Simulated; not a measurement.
**TaN under strain**

Level of theory: DFT r2SCAN, scalar-relativistic, plane waves, PAW. (500 eV cutoff, 12×12×12 k-mesh, Gaussian smearing of 0.10 eV, no spin polarisation)

The relaxed crystal:

```
CELL_PARAMETERS angstrom
5.23928 0.00000 0.00000
-2.61964 4.53735 0.00000
0.00000 0.00000 2.90478
ATOMIC_POSITIONS crystal
Ta 0.00000 0.00000 0.00000
Ta 0.33333 0.66667 0.50000
Ta 0.66667 0.33333 0.50000
N 0.50000 0.00000 0.00000
N 0.50000 0.50000 0.00000
N 0.00000 0.50000 0.00000
```

Deformation: biaxial strain in the a-b plane, with the length and tilt of c and the atoms relaxed, all within the symmetry that the strain leaves. Energies are extrapolated to zero smearing. Stress is positive in compression, on the Cartesian axes of the cell above.

Spin–orbit coupling is left out, which can shift energies with elements as heavy as these.

| strain (%) | ΔE (meV/atom) | a (Å) | b (Å) | c (Å) | σxx (GPa) | σyy (GPa) | σzz (GPa) |
| --- | --- | --- | --- | --- | --- | --- | --- |
| -6.0 | 137.9 | 4.925 | 4.925 | 3.031 | 32.69 | 32.69 | 0.00 |
| -4.0 | 61.8 | 5.030 | 5.030 | 2.980 | 21.76 | 21.76 | 0.00 |
| -2.0 | 15.4 | 5.135 | 5.135 | 2.938 | 10.75 | 10.75 | 0.00 |
| +0.0 | 0.0 | 5.239 | 5.239 | 2.905 | 0.01 | 0.01 | 0.04 |
| +2.0 | 14.6 | 5.344 | 5.344 | 2.877 | -9.92 | -9.92 | 0.00 |
| +4.0 | 56.7 | 5.449 | 5.449 | 2.853 | -18.70 | -18.70 | 0.00 |
| +6.0 | 123.4 | 5.554 | 5.554 | 2.832 | -26.27 | -26.27 | 0.01 |

This form isn't the usual stable structure of the compound.

Cost: 7 runs of about 11 core-minutes in all, on Intel Xeon Platinum 8488C (Sapphire Rapids) (shared hosts).